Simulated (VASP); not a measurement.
A calculation with VASP 6.6.1 of CeAg (native input, structure from a POSCAR):

File INCAR:

```
ALGO = Normal
EDIFF = 1E-7
ENCUT = 520
GGA = RP
ISIF = 2
ISMEAR = 0
ISPIN = 2
LASPH = T
LCHARG = T
LELF = T
LMAXMIX = 6
LORBIT = 11
LREAL = F
LVHAR = T
LWAVE = F
MAGMOM = 1 0
NBANDS = 22
NELM = 150
PREC = Accurate
SIGMA = 0.05
```

Contents of KPOINTS:

```
k-points
0
Gamma
  7 7 7
```

Contents of POSCAR:

```
CeAg
1.0
    3.7390000000      0.0000000000      0.0000000000
    0.0000000000      3.7390000000      0.0000000000
    0.0000000000      0.0000000000      3.8110000000
Ce Ag
1 1
Direct
    0.5000000000      0.5000000000      0.5000000000
    0.0000000000      0.0000000000      0.0000000000
```

Potentials or basis: VASP PAW PBE potentials, release 64 (Ce, Ag).

Command:

```console
$ cat potpaw_PBE.64/Ce/POTCAR potpaw_PBE.64/Ag/POTCAR > POTCAR
$ mpirun -np 1 vasp_std > vasp.out
```

**Question.** Write the same calculation in another form: ASE script, structure by space group and Wyckoff sites.

**Answer.** As run:

File run.py:

```python
from ase.calculators.vasp import Vasp
from ase.dft.bandgap import bandgap
from ase.spacegroup import crystal

atoms = crystal(
    ['Ce', 'Ag'],
    basis=[[0.5, 0.5, 0.5], [0.0, 0.0, 0.0]],
    spacegroup=123,
    setting=1,
    cellpar=[3.739, 3.739, 3.811, 90.0, 90.0, 90.0],
    primitive_cell=True,
)
atoms.set_initial_magnetic_moments([1.0, 0.0])
calc = Vasp(
    directory='calc',
    xc='rpbe',
    pp='PBE',
    setups='recommended',
    prec='Accurate',
    encut=520,
    ediff=1e-07,
    ismear=0,
    sigma=0.05,
    lreal=False,
    lasph=True,
    nelm=100,
    algo='Normal',
    isif=2,
    lwave=False,
    lcharg=False,
    ispin=2,
    lorbit=11,
    lmaxmix=6,
    kpts=[7, 7, 7],
    gamma=True,
)
atoms.calc = calc

print('energy (eV):', atoms.get_potential_energy())
print('free energy (eV):', atoms.get_potential_energy(force_consistent=True))
print('forces (eV/A):')
print(atoms.get_forces())
print('stress (eV/A^3, Voigt):', atoms.get_stress())
print('Fermi level (eV):', calc.get_fermi_level())
print('moment (muB):', atoms.get_magnetic_moment())
print('site moments (muB):', atoms.get_magnetic_moments())
gap, top, bottom = bandgap(calc)
print('band gap (eV):', gap, 'from (spin, k, band)', top, 'to', bottom)
```

Potentials or basis: VASP PAW PBE potentials, release 64 (Ce, Ag).

The run is started by

```console
$ python run.py
```

Both were run:

|  | native input, structure from a POSCAR | ASE script, structure by space group and Wyckoff sites |
| --- | --- | --- |
| Pressure | 1.3 GPa | 1.3 GPa |
| Band gap on the k mesh | none (metal or under the smearing width) | none (metal or under the smearing width) |
| Net moment | 1.54 μB per cell | 1.54 μB per cell |
| Site moments | Ce +1.16; Ag +0.03 μB | Ce +1.16; Ag +0.03 μB |
| Valence electrons inside the program's atomic spheres | Ce 9.62; Ag 9.90 | Ce 9.62; Ag 9.90 |

Keys that steer only the numerical path or the files written may differ.

Caveat: the magnetic or orbital state may not be the lowest; the PAW data sets were made with another functional, which shifts forces and pressure a little; spin-orbit coupling is left out, which moves the levels of the heavy elements; without U or exact exchange the f levels are misplaced, which can close gaps and shift moments and volumes.

Of two timed runs behind this (RPBE single point; inputs of 2 atoms), the shorter took 2.3 min of wall time and the longer 2.9 min, on one MPI rank of AMD EPYC 7R13 (Zen 3). The hosts were shared, so the times are rough.
